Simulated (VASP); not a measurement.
HfH2:

```xyz
3
Lattice="-1.7390 1.7390 2.1805 1.7390 -1.7390 2.1805 1.7390 1.7390 -2.1805" Properties=species:S:1:pos:R:3 pbc="T T T"
Hf    0.0000    0.0000    0.0000
H     1.7390    0.0000    1.0902
H     0.0000    1.7390    1.0902
```

| Quantity | Value |
| --- | --- |
| Program | VASP 6.6.1 |
| Task | single point |
| Functional | PBE |
| Potentials or basis | VASP PAW PBE potentials, release 64 (Hf_pv, H) |
| Cutoff | 520 eV |
| k mesh | 11 × 11 × 11 |
| Occupations | fermi-dirac, width 0.05 eV |
| Spin | no spin polarisation |

On this cell: pressure -1.3 GPa; largest force under 0.003 eV/Å; band gap on the k mesh none (metal or under the smearing width).

The same run follows on a disturbed copy (atoms moved at random, drawn with an rms of 0.05 Å):

```
Hf H
1.0
    -1.73900    1.73900    2.18050
     1.73900   -1.73900    2.18050
     1.73900    1.73900   -2.18050
Hf H
1 2
Direct
  0.98885 0.99841 0.99184
  0.26269 0.74620 0.49430
  0.73926 0.23393 0.47359
```

Task: What does the disturbed cell give?

Result: The energy (extrapolated to zero smearing) moves by +7.0 meV/atom; pressure -1.0 GPa; largest force 0.494 eV/Å; band gap on the k mesh none (metal or under the smearing width).

Forces in eV/Å, atoms in the order of the input:
```
Hf  -0.362  0.202  0.268
H    0.117 -0.271 -0.235
H    0.245  0.069 -0.033
```

Stress tensor (GPa, compression positive):
```
-1.49  0.03 -0.66
 0.03 -0.17  1.61
-0.66  1.61 -1.31
```

Time and hardware: of two timed runs behind this (PBE single point; inputs of 3 atoms), the shorter needed 72 s of wall time and the longer 4.8 min, on one MPI rank of AMD EPYC 7R43 (Zen 3). Launch command: `mpirun -np 1 vasp_std > vasp.out`. The hosts were shared, so the times are rough.
